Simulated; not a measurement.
ZrSiS:

```
Zr S Si
1.0
     3.54400    0.00000    0.00000
     0.00000    3.54400    0.00000
     0.00000    0.00000    8.05500
Zr S Si
2 2 2
Direct
  0.50000 0.00000 0.72750
  0.00000 0.50000 0.27250
  0.50000 0.00000 0.37800
  0.00000 0.50000 0.62200
  0.50000 0.50000 0.00000
  0.00000 0.00000 0.00000
```

```yaml
Program: an electronic-structure code
Task: relaxation of cell and atoms
Functional: RPBE
Potentials_or_basis: built-in PAW
Cutoff: "420 eV (not typed: the program's choice for these potentials)"
k_mesh: 8 × 8 × 4
Occupations: fermi-dirac, width 0.05 eV
Spin: no spin polarisation
```

At the start: volume 16.86 Å³/atom.

Question: Where does the relaxation end?

Answer: It ends after 6 steps and the volume is 17.48 Å³/atom (+3.7 %); space group P4/nmm (No. 129, to 0.05 Å).

The path:
```csv
step,energy change (eV),largest force (eV/Å),volume (Å³)
1,0.0000,0.3493,101.17
2,-0.0343,0.2486,107.23
3,-0.0574,0.1150,105.35
4,-0.0605,0.0274,105.02
5,-0.0608,0.0038,104.90
6,-0.0614,0.0037,104.90
```

Final structure:
```cif
data_structure
_symmetry_space_group_name_H-M 'P 1'
_symmetry_Int_Tables_number 1
_cell_length_a 3.5708
_cell_length_b 3.5708
_cell_length_c 8.2274
_cell_angle_alpha 90.000
_cell_angle_beta 90.000
_cell_angle_gamma 90.000
_cell_volume 104.90
loop_
_atom_site_label
_atom_site_type_symbol
_atom_site_fract_x
_atom_site_fract_y
_atom_site_fract_z
_atom_site_occupancy
Zr1 Zr 0.50000 0.00000 0.73268 1
Zr2 Zr 0.00000 0.50000 0.26732 1
S1 S 0.50000 0.00000 0.37668 1
S2 S 0.00000 0.50000 0.62332 1
Si1 Si 0.50000 0.50000 0.00000 1
Si2 Si 0.00000 0.00000 0.00000 1
```

Caveat: the plane-wave basis is chosen anew once the cell has moved, so the energies of steps on either side of that aren't comparable; the PAW data sets come from PBE, with cores solved anew for the run's functional, which leaves a small shift of forces and pressure.

Run time: the RPBE cell relaxation behind this (6 atoms in its input) took 10 s of wall time on 2 threads of Intel Xeon 6975P-C (Granite Rapids), with a peak memory of 0.53 GiB. The command was `dft run input.yaml --threads 2 --pin off --max-ram 5632MiB --backend cpu --events-out ev --progress --plain --runs-dir out`. The host was shared with other jobs. The program was a development build.
